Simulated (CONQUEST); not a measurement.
# YSi2 under changes of volume

One of the cells (17.715 Å³/atom); the others are scaled copies at fixed shape and fractional positions:

```
CELL_PARAMETERS angstrom
3.85000 0.00000 0.00000
0.00000 4.14000 0.00000
0.00000 0.00000 6.66840
ATOMIC_POSITIONS crystal
Y 0.00000 0.00000 0.00000
Y 0.50000 0.00000 0.50000
Si 0.00000 0.50000 0.33333
Si 0.50000 0.50000 0.83333
Si 0.00000 0.50000 0.66667
Si 0.50000 0.50000 0.16667
```

- Program: CONQUEST 1.3
- Functional: PBE
- Potentials or basis: PseudoDojo NC PBE, DZP, grid of 36 × 40 × 64 points
- k mesh: 6 × 6 × 4
- Occupations: fermi-dirac, width 0.05 eV
- Spin: no spin polarisation

| volume (Å³/atom) | energy over the lowest point (meV/atom) | pressure (GPa) | largest force (eV/Å) |
| --- | --- | --- | --- |
| 16.652 | ? | ? | ? |
| 17.006 | 116.17 | 17.6 | 0.025 |
| 17.360 | 80.85 | 14.5 | 0.039 |
| 17.715 | 52.23 | 11.5 | 0.055 |
| 18.069 | 29.85 | 8.9 | 0.050 |
| 18.423 | 12.75 | 6.7 | 0.063 |
| 18.777 | 0.00 | 4.8 | 0.064 |

What does the run at 16.652 Å³/atom give?

Energy over the lowest point 158.94 meV/atom; pressure 21.2 GPa; largest force 0.017 eV/Å.

Worked out: A Birch-Murnaghan fit of order 3 (a polynomial in V^(-2/3)) to the other rows has no minimum within the range. It gives 159.60 meV/atom at 16.652 Å³/atom, against the run's 158.94, and -dE/dV = 21.6 GPa, against 21.2.

Energies are extrapolated to zero smearing.

Caveats: the basis of atomic orbitals isn't converged, which shifts pressures, moduli and gaps.

Time and hardware: 7 timed runs behind this (PBE equation of state) needed 58 to 71 s of wall time each (median 62 s), on one thread of AMD EPYC 9R45 (Zen 5). Launch command: `Conquest`. The hosts were shared, so the times are rough.
